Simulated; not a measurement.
Runs of the program on NiS. The structure is hexagonal, space group P6_3/mmc (No. 194). Conventional cell: a = 3.425 Å, b = 3.425 Å, c = 5.340 Å, α = 90.00°, β = 90.00°, γ = 120.00°. Ni (site symmetry -3m) has 6 S at 2.39 Å and 2 Ni at 2.67 Å as nearest neighbours. S (site symmetry -6m2) has 6 Ni at 2.39 Å as nearest neighbours.

```csv
task,level,cell,k mesh,points for each segment of the path,gap on the mesh (eV),pressure (GPa),moment (μB),relaxed volume (Å³/atom)
relaxation of cell and atoms,PBEsol,relaxed,9 × 9 × 5,-,-,0.0,0.00,12.75
phonons,PBEsol,as given,7 × 7 × 4,-,none,-,0.00,-
relaxation of cell and atoms,revPBE+D4,relaxed,9 × 9 × 5,-,none,0.0,0.00,12.86
band structure,RPBE,as given,9 × 9 × 5,14,none,(a),0.00,-
relaxation of cell and atoms,RPBE+D3(BJ),relaxed,9 × 9 × 5,-,none,0.0,0.00,11.79
```

Alike in all rows: potentials or basis built-in PAW; spin collinear, ferromagnetic start; cutoff (eV) 420; smearing fermi-dirac 0.05 eV.

Problem. Estimate the missing entries.

Solution. (a) 2.1.

Caveats: the PAW data sets come from PBE, with cores solved anew for the run's functional, which leaves a small shift of forces and pressure; the starting moments weren't kept (some runs); the plane-wave basis is chosen anew once the cell has moved, so the energies of steps on either side of that aren't comparable (some runs); pairwise dispersion overbinds metals, which lowers pressure and volume (some runs); the volume moved by -13 % from the deposited cell, more than functionals usually miss (some runs).

A gap of «none» marks a metal or a gap under the smearing width.

Runs at the PBE level aren't shown here.

Wall times: PBEsol cell relaxation (4 atoms), 46 s; revPBE+D4 cell relaxation (4 atoms), 50 s; RPBE+D3(BJ) cell relaxation (4 atoms), 55 s; PBEsol phonon run, 90 s; RPBE band structure (4 atoms), 1.9 min. They ran on 2 threads of Intel Xeon at 2.5 GHz (Skylake/Cascade Lake). The times give a sense of scale, and aren't a controlled comparison. The hosts were shared with other jobs. The program was a development build.
